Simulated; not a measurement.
HgS, 2 atoms in the cell. Symmetry: F-43m, No. 216, cubic system. The conventional cell has a = 5.852 Å, b = 5.852 Å, c = 5.852 Å, α = 90.00°, β = 90.00°, γ = 90.00°. Hg (site symmetry -43m) is surrounded by 4 S at 2.53 Å. S (site symmetry -43m) has 4 Hg at 2.53 Å as nearest neighbours. Measurements of this composition are mostly on another form, of space group No. 152.

| Property | Result |
| --- | --- |
| Program | unnamed code |
| Task | band structure |
| Functional | BLYP |
| Potentials or basis | built-in PAW |
| Cutoff | 420 eV (not typed: the program's choice for these potentials) |
| k mesh | 8 × 8 × 8 |
| Occupations | fermi-dirac, width 0.05 eV |
| Spin | no spin polarisation |
| Path | [["G", "X", "W", "K", "G", "L", "U", "W", "L", "K"], ["U", "X"]] |
| Points for each segment of the path | 14 |

Potentials or basis: built-in PAW.

Launch:

```console
$ dft run input.yaml --threads 2 --pin off --max-ram 5632MiB --backend cpu --events-out ev --progress --plain --runs-dir out
```

Hardware: 2 threads of Intel(R) Xeon(R) Processor @ 2.50GHz (Skylake/Cascade Lake), with other jobs on the host.

Q: Estimate the wall time of this run.

A: It took 5.8 s on 2 threads of Intel(R) Xeon(R) Processor @ 2.50GHz (Skylake/Cascade Lake), on a shared host, peak memory 0.36 GiB. Counts: scf iterations 6, plane waves 941, k points 29, bands 19.
